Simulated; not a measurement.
# ZnS (Wurtzite-2H): properties at the relaxed cell

One table from this session's results is given with a row withheld; the runs are named, their logs left out.

Program: an electronic-structure code. Level of theory: DFT PBE, scalar-relativistic, plane waves, PAW. These are calculated values, not measurements.

1 further run of the same task is left out (set aside as unsound or not needed).

### The system as given

The structure is hexagonal, space group P6_3mc (No. 186). Conventional cell: a = 3.846 Å, b = 3.846 Å, c = 6.305 Å, α = 90.00°, β = 90.00°, γ = 120.00°. Zn (site symmetry 3m) is surrounded by 4 S at 2.36 Å. S (site symmetry 3m) is surrounded by 4 Zn at 2.36 Å.

Coordinates:

```
Zn S
1.0
     3.84551    0.00000    0.00000
    -1.92275    3.33031    0.00000
     0.00000    0.00000    6.30529
Zn S
2 2
Direct
  0.33333 0.66667 0.00522
  0.66667 0.33333 0.50522
  0.33333 0.66667 0.37978
  0.66667 0.33333 0.87978
```

This cell was relaxed beforehand with the same method: volume 20.19 Å³/atom, gap on the mesh 2.08 eV.

Set-up of the first run:

Contents of input.yaml:

```yaml
crystal:
  lattice:
    - [3.8455096032, 0.0, 0.0]
    - [-1.9227548016, 3.3303090069, 0.0]
    - [0.0, 0.0, 6.3052911691]
  atoms:
    - { symbol: Zn, position: [0.3333333333, 0.6666666667, 0.0052193967] }
    - { symbol: Zn, position: [0.6666666667, 0.3333333333, 0.5052193967] }
    - { symbol: S, position: [0.3333333333, 0.6666666667, 0.3797806033] }
    - { symbol: S, position: [0.6666666667, 0.3333333333, 0.8797806033] }
basis:
  ecutwfc: 420
kpoints:
  mp_grid: { grid: [9, 9, 6] }
  band_path:
    path:
      - [[0.0, 0.0, 0.0], [0.5, 0.0, 0.0], [0.33333333, 0.33333333, 0.0], [0.0, 0.0, 0.0], [0.0, 0.0, 0.5], [0.5, 0.0, 0.5], [0.33333333, 0.33333333, 0.5], [0.0, 0.0, 0.5]]
      - [[0.5, 0.0, 0.5], [0.5, 0.0, 0.0]]
      - [[0.33333333, 0.33333333, 0.5], [0.33333333, 0.33333333, 0.0]]
    npoints: 14
hamiltonian:
  xc: pbe
scf:
  occupations: { method: gaussian, width: 0.02 }
  n_extra_bands: 10
output:
  forces: true
  stress: true
  eigenvalues: true
  populations: true
  dos: { projected: true, de: 0.02, nscf_kmesh: { grid: [14, 14, 9] } }
  bader: true
  write_density: true
  write_potential: true
  elf: true
  volumetric_format: npy
```

The run is started by

```bash
$ dft run input.yaml --threads 2 --pin off --max-ram 5120MiB --backend cpu --events-out ev --progress --plain --runs-dir out
```

Among the steps run: Electronic structure at the relaxed geometry; The cell under PBEsol; The cell under LDA; Relaxing with PBE+D3(BJ).

One of the session's tables, all rows but one given; the rest of the session is left out.

```
functional  a (Å)  b (Å)  c (Å)  volume (Å³/atom)  gap on the mesh (eV)
       PBE  3.846  3.846  6.305             20.19                  2.08
    PBEsol      ?      ?      ?                 ?                     ?
       LDA  3.738  3.738  6.143             18.59                  2.19
PBE+D3(BJ)  3.795  3.795  6.235             19.44                  2.24
```

Q: Estimate the row for PBEsol from the others.

As computed: a (Å): 3.782; b (Å): 3.782; c (Å): 6.208; volume (Å³/atom): 19.23; gap on the mesh (eV): 2.15. In the column «a (Å)» it lies between LDA (3.738) and PBE+D3(BJ) (3.795).

Limits of these values: It is a Kohn-Sham gap, without temperature or zero-point motion. PBE+D3(BJ) comes nearest to the reported cell (-0.8 %), which holds thermal expansion that these runs lack.

Wall-clock times with 4 atoms in the input, where recorded: PBE+D3(BJ) cell relaxation, 16 s; PBEsol cell relaxation, 19 s; LDA cell relaxation, 19 s. They ran on 2 threads of Intel Xeon Platinum 8375C (Ice Lake). The times give a sense of scale, and aren't a controlled comparison. The hosts were shared, so the times are rough. The program was a development build.
